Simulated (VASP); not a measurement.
## AlP: single point with LDA

Crystal: AlP.

```xyz
4
Lattice="3.8342 0.0000 0.0000 -1.9171 3.3205 0.0000 0.0000 0.0000 6.2980" Properties=species:S:1:pos:R:3 pbc="T T T"
Al    0.0000    2.2137    0.0009
Al    1.9171    1.1068    3.1499
P     0.0000    2.2137    2.3608
P     1.9171    1.1068    5.5098
```

Measurements of this composition are mostly on another form, of space group No. 216.

The cell isn't the ideal one: relaxed again under DFT LDA, scalar-relativistic, plane waves, PAW.

```
Program             : VASP 6.6.1
Task                : single point
Functional          : LDA
Potentials or basis : VASP PAW LDA potentials, release 64 (Al, P)
Cutoff              : 520 eV
k mesh              : 9 × 9 × 4
Occupations         : gaussian, width 0.02 eV
Spin                : no spin polarisation
```

```yaml
Pressure: 0.1 GPa
Band_gap_on_the_k_mesh: 1.82 eV, indirect (least direct gap 2.34 eV)
```

Levels at points of the mesh, in eV from the valence-band top:
| k point | band 5 | band 6 | band 7 | band 8 | band 9 | band 10 | band 11 | band 12 |
| --- | --- | --- | --- | --- | --- | --- | --- | --- |
| (0.00, 0.00, 0.00) | -0.95 | -0.13 | 0.00 | 0.00 | 2.34 | 3.26 | 4.17 | 4.17 |
| (0.00, 0.00, 0.50) | -0.52 | -0.52 | -0.52 | -0.52 | 3.17 | 3.17 | 4.69 | 4.69 |

It took 17 s on 1 thread of Intel(R) Xeon(R) Platinum 8559C (Emerald Rapids), with other jobs on the host, peak memory 0.18 GiB.

Caveat: an odd mesh through Γ misses points on the zone boundary, where band edges often lie.
